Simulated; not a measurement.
Sensitivity of the gradients in LiBH4 to the input

This input was run with an electronic-structure code:

```yaml
crystal:
  lattice:
    - [6.4494, 0.0, 0.0]
    - [0.0, 2.6535, 2.64595]
    - [0.0, -2.6535, 2.64595]
  atoms:
    - { symbol: Li, position: [0.0, 0.0, 0.0] }
    - { symbol: Li, position: [0.5, 0.0, 0.0] }
    - { symbol: B, position: [0.25, 0.48496, 0.016] }
    - { symbol: B, position: [0.75, 0.016, 0.48496] }
    - { symbol: H, position: [0.25, 0.7549, 0.19602] }
    - { symbol: H, position: [0.75, 0.19602, 0.7549] }
    - { symbol: H, position: [0.09624, 0.47225, 0.82263] }
    - { symbol: H, position: [0.90376, 0.82263, 0.47225] }
    - { symbol: H, position: [0.40376, 0.47225, 0.82263] }
    - { symbol: H, position: [0.59624, 0.82263, 0.47225] }
    - { symbol: H, position: [0.25, 0.25086, 0.2399] }
    - { symbol: H, position: [0.75, 0.2399, 0.25086] }
kpoints:
  mp_grid: { grid: [5, 7, 7] }
scf:
  occupations: { method: fermi_dirac, width: 0.02 }
  max_iter: 100
hamiltonian:
  xc: pbe
  pseudopotentials: { kind: paw }
output:
  forces: true
  stress: true
  populations: true
  efg:
    quadrupole_moments_barn: { Li: -0.0401, B: 0.04059, H: 0.00285783 }
    contact_densities: true
basis:
  ecutwfc: "50 eV"
```

```sh
dft run input.yaml --threads 1 --pin off --max-ram 2560MiB --backend cpu --events-out ev --progress --plain --runs-dir out
```

It converged. Of its output the block on the nuclei alone is shown, without the SCF iterations, energies, forces and stress (one atom of each set):

```
--- PAW observables at the nuclei: V_zz in 10²¹ V/m², potentials from the cell's mean, atoms counted from 1 ---
  atom   1  Li V_zz =    -0.166248   η = 0.3185   by run symmetry: allowed   C_q = +0.1612 MHz
            electrostatic potential = -114.028782 V   contact ρ = none
  atom   3  B  V_zz =    -0.659984   η = 0.6641   by run symmetry: allowed   C_q = -0.6477 MHz
            electrostatic potential = -313.444918 V   contact ρ = none
  atom   5  H  V_zz =    +3.270467   η = 0.1831   by run symmetry: allowed   C_q = +0.2260 MHz
            electrostatic potential = -29.562602 V   contact ρ = none
  atom   7  H  V_zz =    +2.980248   η = 0.2540   by run symmetry: allowed   C_q = +0.2059 MHz
            electrostatic potential = -29.610408 V   contact ρ = none
  atom  11  H  V_zz =    +3.370501   η = 0.2299   by run symmetry: allowed   C_q = +0.2329 MHz
            electrostatic potential = -29.706307 V   contact ρ = none
```

Problem. Can these gradients be trusted, and how do they compare with a run on standard settings?

Solution. No. Against the standard input the change is `basis.ecutwfc`: not typed → 50 eV; `scf.max_iter`: not typed → 100. A site carries the number of its first atom; V_zz in 10²¹ V/m².

| site | V_zz standard | η standard | V_zz here | η here |
| --- | --- | --- | --- | --- |
| Li | -0.034 | 0.33 | -0.17 | 0.32 |
| B | 0.24 | 0.75 | -0.66 | 0.66 |
| H5 | 1.77 | 0.12 | 3.27 | 0.18 |
| H7 | 1.65 | 0.14 | 2.98 | 0.25 |
| H11 | 1.77 | 0.08 | 3.37 | 0.23 |

The largest change of V_zz along a kept axis is on H11, from 1.77 to 3.37. In per cent, |V_zz| changes by +80 to +90 on H (all sites that start above 0.5). Where |V_zz| stays above 0.1 and the axes keep their order, η moves most on H11, from 0.08 to 0.23. On B the largest principal value lies along another axis in the second run, so the two V_zz can't be compared directly. At these positions the changed run has forces up to 6.1 eV/Å, so its atoms aren't at their own equilibrium. Its pressure is 31 GPa, against 2 GPa in the reference run. SCF iterations: 6 and 8. New warnings: cutoff below recommended. The changed input holds a cutoff far too low, so its numbers aren't properties of the crystal.

On the reference run: The lattice is static: at room temperature BH₄ may turn and average the couplings of its hydrogen.

Timing: of two timed runs behind this (inputs of 12 atoms), the shorter needed 2.4 s of wall time and the longer 11 s, on one thread of Intel Xeon Platinum 8259CL (Skylake/Cascade Lake). The hosts were shared, and the program was a development build.
